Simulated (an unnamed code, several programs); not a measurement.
A 9-atom cell of Cs2HfF6 started from a crystallographic database, relaxed with r2SCAN in the unnamed code (plane waves, PAW): space group P-3m1 (No. 164), trigonal; a = 6.378 Å, c = 4.987 Å in the conventional setting, 19.52 Å³ an atom. Cs has 12 F at 3.11–3.30 Å; Hf has 6 F at 2.01 Å; F has 1 Hf at 2.01 Å and 4 Cs at 3.11–3.30 Å. The cell was then scaled with its shape and fractional coordinates held, which makes it stiffer than a relaxed compression. The values are computed, spin-unpolarised, and not measurements.

```csv
V (Å³/atom),E (meV/atom)
18.352,17.53
19.523,0.00
20.109,3.62
20.695,13.83
```

Task: Pass a cubic E = c₀ + c₁u + c₂u² + c₃u³, with u = V − 19.670 Å³, through these points.

Result: c₀ = 0.22, c₁ = +3.131, c₂ = 10.967, c₃ = -1.0418 (meV and Å³).

Task: Where is the minimum, and what bulk modulus follows?

Result: dE/du = 0 at u = -0.140, so V₀ = 19.53 Å³. B = V₀ d²E/dV² = 19.53 × (2c₂ + 6c₃u) = 19.53 × 22.809 = 445 meV/Å³, and 1 meV/Å³ is 0.16022 GPa: 71 GPa. A third-order Birch-Murnaghan fit to all five points gives 19.53 Å³ and 71 GPa.

Task: Predict the energy and the pressure at the withheld volume, 18.938 Å³.

Result: With u = -0.732: E ≈ 4.21 meV and P = −dE/dV ≈ +2.34 GPa. The run gives 4.16 meV and, from its stress, +2.33 GPa.

Cost: 5 of the runs behind this (r2SCAN single point; inputs of 9 atoms) took 10 to 13 s of wall time each (median 12 s), on 2 threads of Arm Neoverse V2. Launch command: `dft run input.yaml --threads 2 --pin off --max-ram 3686MiB --backend cpu --events-out ev --progress --plain --runs-dir out`. The hosts were shared, and the unnamed code was a development build.
